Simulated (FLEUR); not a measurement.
# HgI2 (Cmc2_1) in FLEUR: settings compared, part 2 of 2

FLEUR MaX-R8.1 (later development tree). Earlier steps stand in the parts before.

## (3) Band structure, r2SCAN

Changes to inp.xml since step 2:

```diff
@@ -7,5 +7,8 @@
       <cutoffs Kmax="4.39" Gmax="13.6" GmaxXC="13.6" numbands="0"/>
-      <scfLoop itmax="60" minDistance="0.00001" maxIterBroyd="15" imix="Anderson" alpha="0.05" precondParam="0.0" spinf="2.0" sdNocoIR="T"/>
-      <coreElectrons ctail="T" frcor="F" kcrel="0" coretail_lmax="0"/>
-      <xcFunctional name="vwn" relativisticCorrections="F"/>
+      <scfLoop itmax="80" minDistance="0.0001" maxIterBroyd="30" imix="Anderson" alpha="0.05" precondParam="0.0" spinf="2.0" sdNocoIR="T"/>
+      <coreElectrons ctail="F" frcor="F" kcrel="0" coretail_lmax="0"/>
+      <xcFunctional name="LibXC" relativisticCorrections="F">
+         <LibXCName exchange="mgga_x_r2scan" correlation="mgga_c_r2scan"/>
+         <AuxGGA exchange="117" correlation="130"/>
+      </xcFunctional>
       <magnetism jspins="1"/>
```

The input, crystal.txt:

```
HgI2
&input cartesian=F /
2.3668000000  -3.7041500000  0.0000000000
2.3668000000  3.7041500000  0.0000000000
0.0000000000  0.0000000000  13.9430000000
1.8897261246
1.0 1.0 1.0

6
80 0.3414000000  0.6586000000  0.5039000000
80 0.6586000000  0.3414000000  0.0039000000
53 0.5931000000  0.4069000000  0.3711000000
53 0.4069000000  0.5931000000  0.8711000000
53 0.0894000000  0.9106000000  0.6368000000
53 0.9106000000  0.0894000000  0.1368000000

&kpt div1=7 div2=7 div3=2 gamma=T /
```

Changes to inp.xml (bands) since step 2:

```diff
@@ -7,5 +7,8 @@
       <cutoffs Kmax="4.39" Gmax="13.6" GmaxXC="13.6" numbands="0"/>
-      <scfLoop itmax="60" minDistance="0.00001" maxIterBroyd="15" imix="Anderson" alpha="0.05" precondParam="0.0" spinf="2.0" sdNocoIR="T"/>
-      <coreElectrons ctail="T" frcor="F" kcrel="0" coretail_lmax="0"/>
-      <xcFunctional name="vwn" relativisticCorrections="F"/>
+      <scfLoop itmax="80" minDistance="0.0001" maxIterBroyd="30" imix="Anderson" alpha="0.05" precondParam="0.0" spinf="2.0" sdNocoIR="T"/>
+      <coreElectrons ctail="F" frcor="F" kcrel="0" coretail_lmax="0"/>
+      <xcFunctional name="LibXC" relativisticCorrections="F">
+         <LibXCName exchange="mgga_x_r2scan" correlation="mgga_c_r2scan"/>
+         <AuxGGA exchange="117" correlation="130"/>
+      </xcFunctional>
       <magnetism jspins="1"/>
```

Potentials or basis: all-electron, FLAPW.

Run with:

```sh
$ inpgen -f crystal.txt -profile fastHighL
$ # inp.xml edited to the form shown
$ mpirun -n 4 fleur_MPI -pe_per_kpt 1
$ mpirun -n 4 fleur_MPI -pe_per_kpt 1   # second run, on inp.xml (bands)
```

What it wrote:

```text
Welcome to FLEUR        (www.flapw.de)
      MaX-Release 8.1          (www.max-centre.eu)

 func_ids         498         497         498         497
 MetaGGA potential functional detected - V_tau will be computed
 Auxiliary Potential for radial basis: exchange=         117  correlation=         130
The functional 'Re-regularized SCAN exchange by Furness et al' is an exchange functional, it belongs to the 'MGGA' family and is defined in the reference(s):
[1] J. W. Furness, A. D. Kaplan, J. Ning, J. P. Perdew, and J. Sun.,  J. Phys. Chem. Lett. 11, 8208-8215 (2020)
[2] J. W. Furness, A. D. Kaplan, J. Ning, J. P. Perdew, and J. Sun.,  J. Phys. Chem. Lett. 11, 9248-9248 (2020)
The functional 'Re-regularized SCAN correlation by Furness et al' is a correlation functional, it belongs to the 'MGGA' family and is defined in the reference(s):
[1] J. W. Furness, A. D. Kaplan, J. Ning, J. P. Perdew, and J. Sun.,  J. Phys. Chem. Lett. 11, 8208-8215 (2020)
[2] J. W. Furness, A. D. Kaplan, J. Ning, J. P. Perdew, and J. Sun.,  J. Phys. Chem. Lett. 11, 9248-9248 (2020)
 Using same functional for VXC and EXC
 func_ids         498         497         498         497
 MetaGGA potential functional detected - V_tau will be computed
 Auxiliary Potential for radial basis: exchange=         117  correlation=         130
The functional 'Re-regularized SCAN exchange by Furness et al' is an exchange functional, it belongs to the 'MGGA' family and is defined in the reference(s):
[1] J. W. Furness, A. D. Kaplan, J. Ning, J. P. Perdew, and J. Sun.,  J. Phys. Chem. Lett. 11, 8208-8215 (2020)
[2] J. W. Furness, A. D. Kaplan, J. Ning, J. P. Perdew, and J. Sun.,  J. Phys. Chem. Lett. 11, 9248-9248 (2020)
[... 10 lines left out ...]
The functional 'Re-regularized SCAN correlation by Furness et al' is a correlation functional, it belongs to the 'MGGA' family and is defined in the reference(s):
[1] J. W. Furness, A. D. Kaplan, J. Ning, J. P. Perdew, and J. Sun.,  J. Phys. Chem. Lett. 11, 8208-8215 (2020)
[2] J. W. Furness, A. D. Kaplan, J. Ning, J. P. Perdew, and J. Sun.,  J. Phys. Chem. Lett. 11, 9248-9248 (2020)
 Using same functional for VXC and EXC
 func_ids         498         497         498         497
 MetaGGA potential functional detected - V_tau will be computed
 Auxiliary Potential for radial basis: exchange=         117  correlation=         130
The functional 'Re-regularized SCAN exchange by Furness et al' is an exchange functional, it belongs to the 'MGGA' family and is defined in the reference(s):
[1] J. W. Furness, A. D. Kaplan, J. Ning, J. P. Perdew, and J. Sun.,  J. Phys. Chem. Lett. 11, 8208-8215 (2020)
[2] J. W. Furness, A. D. Kaplan, J. Ning, J. P. Perdew, and J. Sun.,  J. Phys. Chem. Lett. 11, 9248-9248 (2020)
The functional 'Re-regularized SCAN correlation by Furness et al' is a correlation functional, it belongs to the 'MGGA' family and is defined in the reference(s):
[1] J. W. Furness, A. D. Kaplan, J. Ning, J. P. Perdew, and J. Sun.,  J. Phys. Chem. Lett. 11, 8208-8215 (2020)
[2] J. W. Furness, A. D. Kaplan, J. Ning, J. P. Perdew, and J. Sun.,  J. Phys. Chem. Lett. 11, 9248-9248 (2020)
[... 43 lines left out ...]
[1] J. P. Perdew, K. Burke, and M. Ernzerhof.,  Phys. Rev. Lett. 77, 3865 (1996)
[2] J. P. Perdew, K. Burke, and M. Ernzerhof.,  Phys. Rev. Lett. 78, 1396 (1997)
 Using same functional for VXC and EXC
 Using auxiliary GGA potential for the first iteration of MetaGGA calculation.
[1] J. P. Perdew, K. Burke, and M. Ernzerhof.,  Phys. Rev. Lett. 77, 3865 (1996)
[2] J. P. Perdew, K. Burke, and M. Ernzerhof.,  Phys. Rev. Lett. 78, 1396 (1997)
 Using same functional for VXC and EXC
 Using auxiliary GGA potential for the first iteration of MetaGGA calculation.
 Reset of history
 Reset of history
 Iteration:     1   Distance:      30.60822642 me/bohr^3
The functional 'Hammer, Hansen, and Norskov' is an exchange functional, it belongs to the 'GGA' family and is defined in the reference(s):
[1] B. Hammer, L. B. Hansen, and J. K. Nørskov.,  Phys. Rev. B 59, 7413 (1999)
The functional 'Perdew, Burke & Ernzerhof' is a correlation functional, it belongs to the 'GGA' family and is defined in the reference(s):
[1] J. P. Perdew, K. Burke, and M. Ernzerhof.,  Phys. Rev. Lett. 77, 3865 (1996)
[2] J. P. Perdew, K. Burke, and M. Ernzerhof.,  Phys. Rev. Lett. 78, 1396 (1997)
 Using same functional for VXC and EXC
The functional 'Hammer, Hansen, and Norskov' is an exchange functional, it belongs to the 'GGA' family and is defined in the reference(s):
[1] B. Hammer, L. B. Hansen, and J. K. Nørskov.,  Phys. Rev. B 59, 7413 (1999)
The functional 'Perdew, Burke & Ernzerhof' is a correlation functional, it belongs to the 'GGA' family and is defined in the reference(s):
[1] J. P. Perdew, K. Burke, and M. Ernzerhof.,  Phys. Rev. Lett. 77, 3865 (1996)
[2] J. P. Perdew, K. Burke, and M. Ernzerhof.,  Phys. Rev. Lett. 78, 1396 (1997)
 Using same functional for VXC and EXC
The functional 'Hammer, Hansen, and Norskov' is an exchange functional, it belongs to the 'GGA' family and is defined in the reference(s):
[1] B. Hammer, L. B. Hansen, and J. K. Nørskov.,  Phys. Rev. B 59, 7413 (1999)
The functional 'Perdew, Burke & Ernzerhof' is a correlation functional, it belongs to the 'GGA' family and is defined in the reference(s):
[1] J. P. Perdew, K. Burke, and M. Ernzerhof.,  Phys. Rev. Lett. 77, 3865 (1996)
[... 520 lines left out ...]
 Using same functional for VXC and EXC
The functional 'Hammer, Hansen, and Norskov' is an exchange functional, it belongs to the 'GGA' family and is defined in the reference(s):
[1] B. Hammer, L. B. Hansen, and J. K. Nørskov.,  Phys. Rev. B 59, 7413 (1999)
The functional 'Perdew, Burke & Ernzerhof' is a correlation functional, it belongs to the 'GGA' family and is defined in the reference(s):
[1] J. P. Perdew, K. Burke, and M. Ernzerhof.,  Phys. Rev. Lett. 77, 3865 (1996)
[2] J. P. Perdew, K. Burke, and M. Ernzerhof.,  Phys. Rev. Lett. 78, 1396 (1997)
 Using same functional for VXC and EXC
The functional 'Hammer, Hansen, and Norskov' is an exchange functional, it belongs to the 'GGA' family and is defined in the reference(s):
[1] B. Hammer, L. B. Hansen, and J. K. Nørskov.,  Phys. Rev. B 59, 7413 (1999)
The functional 'Perdew, Burke & Ernzerhof' is a correlation functional, it belongs to the 'GGA' family and is defined in the reference(s):
[1] J. P. Perdew, K. Burke, and M. Ernzerhof.,  Phys. Rev. Lett. 77, 3865 (1996)
[2] J. P. Perdew, K. Burke, and M. Ernzerhof.,  Phys. Rev. Lett. 78, 1396 (1997)
 Using same functional for VXC and EXC
 Iteration:    23   Distance:       0.00009328 me/bohr^3

 ********************************************************************
 Run finished successfully
 Stop message:
   all done
 ********************************************************************
```

Run time: 46 min. Hardware: 4 MPI ranks of Arm Neoverse V2, shared host.

Results:

- Free energy: -1844822.0797 eV
- Band gap on the k mesh: 2.42 eV, indirect (least direct gap 2.59 eV)
- Band gap along the path: 2.35 eV, indirect (least direct gap 2.57 eV)
- Valence electrons inside the program's atomic spheres: Hg 17.41; I 20.19 (radii Hg 2.23, I 2.37 bohr)

Levels at the corners of the path, in eV from the valence-band top:
```csv
point,band 62,band 63,band 64,band 65,band 66,band 67,band 68,band 69,band 70,band 71
Γ,-0.22,-0.18,-0.17,-0.08,-0.05,2.66,3.72,4.74,4.90,5.94
X,-1.55,-0.89,-0.73,-0.70,-0.09,2.72,3.05,5.64,5.69,6.06
S,-0.67,-0.48,-0.46,-0.31,-0.25,2.71,3.04,4.67,4.77,5.93
R,-0.79,-0.60,-0.60,-0.28,-0.28,2.96,2.96,4.71,4.71,5.84
A,-1.64,-0.81,-0.81,-0.34,-0.34,2.85,2.85,5.68,5.68,6.28
Z,-0.36,-0.19,-0.19,0.00,0.00,3.20,3.20,4.83,4.83,5.97
Γ,-0.22,-0.18,-0.17,-0.08,-0.05,2.66,3.72,4.74,4.90,5.94
Y,-1.23,-0.70,-0.42,-0.26,-0.22,2.35,2.65,5.21,5.59,6.26
X1,-1.55,-0.89,-0.73,-0.70,-0.09,2.72,3.05,5.64,5.69,6.06
A1,-1.64,-0.81,-0.81,-0.34,-0.34,2.85,2.85,5.68,5.68,6.28
T,-1.42,-0.45,-0.45,-0.43,-0.43,2.59,2.59,5.30,5.30,6.37
Y,-1.23,-0.70,-0.42,-0.26,-0.22,2.35,2.65,5.21,5.59,6.26
Z,-0.36,-0.19,-0.19,0.00,0.00,3.20,3.20,4.83,4.83,5.97
T,-1.42,-0.45,-0.45,-0.43,-0.43,2.59,2.59,5.30,5.30,6.37
```

Core levels (eV from the Fermi level):
```tsv
atom	levels
1 Hg	1s1/2 -83047.6, 2s1/2 -14702.9, 2p1/2 -14102.7, 2p3/2 -12154.7, 3s1/2 -3485.4, 3p1/2 -3215.9, 3p3/2 -2784.4, 4s1/2 -763.0, 3d3/2 -2339.9, 3d5/2 -2247.4, 4p1/2 -647.6, 4p3/2 -543.4, 4d3/2 -355.2, 4d5/2 -335.8, 4f5/2 -93.6, 4f7/2 -89.4
2 Hg	1s1/2 -83047.6, 2s1/2 -14702.9, 2p1/2 -14102.7, 2p3/2 -12154.7, 3s1/2 -3485.4, 3p1/2 -3215.9, 3p3/2 -2784.4, 4s1/2 -763.0, 3d3/2 -2339.9, 3d5/2 -2247.4, 4p1/2 -647.6, 4p3/2 -543.4, 4d3/2 -355.2, 4d5/2 -335.8, 4f5/2 -93.6, 4f7/2 -89.4
3 I	1s1/2 -32956.8, 2s1/2 -5084.9, 2p1/2 -4769.8, 2p3/2 -4471.1, 3s1/2 -1021.2, 3p1/2 -891.0, 3p3/2 -834.8, 4s1/2 -173.9, 3d3/2 -605.8, 3d5/2 -594.0
4 I	1s1/2 -32956.8, 2s1/2 -5084.9, 2p1/2 -4769.8, 2p3/2 -4471.1, 3s1/2 -1021.2, 3p1/2 -891.0, 3p3/2 -834.8, 4s1/2 -173.9, 3d3/2 -605.8, 3d5/2 -594.0
5 I	1s1/2 -32956.8, 2s1/2 -5084.9, 2p1/2 -4769.8, 2p3/2 -4471.1, 3s1/2 -1021.2, 3p1/2 -891.1, 3p3/2 -834.8, 4s1/2 -173.9, 3d3/2 -605.9, 3d5/2 -594.0
6 I	1s1/2 -32956.8, 2s1/2 -5084.9, 2p1/2 -4769.8, 2p3/2 -4471.1, 3s1/2 -1021.2, 3p1/2 -891.1, 3p3/2 -834.8, 4s1/2 -173.9, 3d3/2 -605.9, 3d5/2 -594.0
```

Caveat: the meta-GGA is that of a development version, with a GGA for the radial functions and cores and without core tails; spin-orbit coupling is left out, which moves the levels of the heavy elements. r2SCAN opens gaps a little over a GGA but as a rule still falls short of measured ones.
